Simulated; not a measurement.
What hybrid functionals make of ThCN

```cif
data_structure
_symmetry_space_group_name_H-M 'C2/m'
_symmetry_Int_Tables_number 12
_cell_length_a 6.9391
_cell_length_b 4.0055
_cell_length_c 7.4139
_cell_angle_alpha 90.000
_cell_angle_beta 90.085
_cell_angle_gamma 90.000
_cell_volume 206.07
loop_
_atom_site_label
_atom_site_type_symbol
_atom_site_symmetry_multiplicity
_atom_site_Wyckoff_symbol
_atom_site_fract_x
_atom_site_fract_y
_atom_site_fract_z
_atom_site_occupancy
C1 C 4 i 0.50065 0.00000 0.41496 1
N1 N 4 i 0.66645 0.50000 0.87926 1
Th1 Th 4 i 0.83307 0.00000 0.80295 1
```

All runs: unnamed code, plane waves and PAW, scalar-relativistic (no spin–orbit coupling), 4×4×2 k-mesh, Gaussian smearing of 0.05 eV, no spin polarisation. Semilocal reference PBE: gap 2.41 eV, pressure 0.1 GPa. The hybrids carry no U.

Task: What gap and pressure does PBE0-type hybrid with an exact-exchange fraction taken as 1/ε∞ give at this geometry?

Result: Gap 3.41 eV, pressure -1.3 GPa.

Task: And the other functionals?

Result: 
```
                                                    functional      gap  pressure (GPa)  cutoff (eV)  core-seconds
      HSE06-type hybrid with an exact-exchange fraction of 0.1  2.84 eV            -1.0          420            71
PBE0-type hybrid with an exact-exchange fraction taken as 1/ε∞  3.41 eV            -1.3          420           400
                                                         wPBEh  3.50 eV            -1.3          420            75
                                                       r2SCAN0  4.45 eV            -2.2          500           120
```

In the PBE0 form, going from an exact-exchange fraction of 0.00 to 0.14 opens the gap by 1.00 eV, or 0.72 eV for each tenth. The dielectric-dependent PBE0 form takes the fraction 0.139 = 1/ε∞, that is ε∞ = 7.2. On shared hosts the hybrid runs at the reference's cutoff took roughly 16 to 89 times the core time of the semilocal one on the same mesh, with some more bands. Of 5 runs of this kind 1 is left out: 1 is in doubt (a state that may not be the lowest, a dispersion term untested past Rn, a pressure over 10 GPa or a known fault).

Caveats: core times come from shared hosts and scatter; gaps are read on a coarse mesh; in at least one run the atoms feel forces of over 1 eV/Å; its cell was relaxed in this study with PBE, without a dispersion term; stress loosely converged; the structure was taken from the Materials Project database, whose cells are computed, and wasn't matched to a measured crystal.

Hardware for the timed runs behind this: 8 threads of Arm Neoverse V1. The machines were shared with other jobs. The program was a development build.
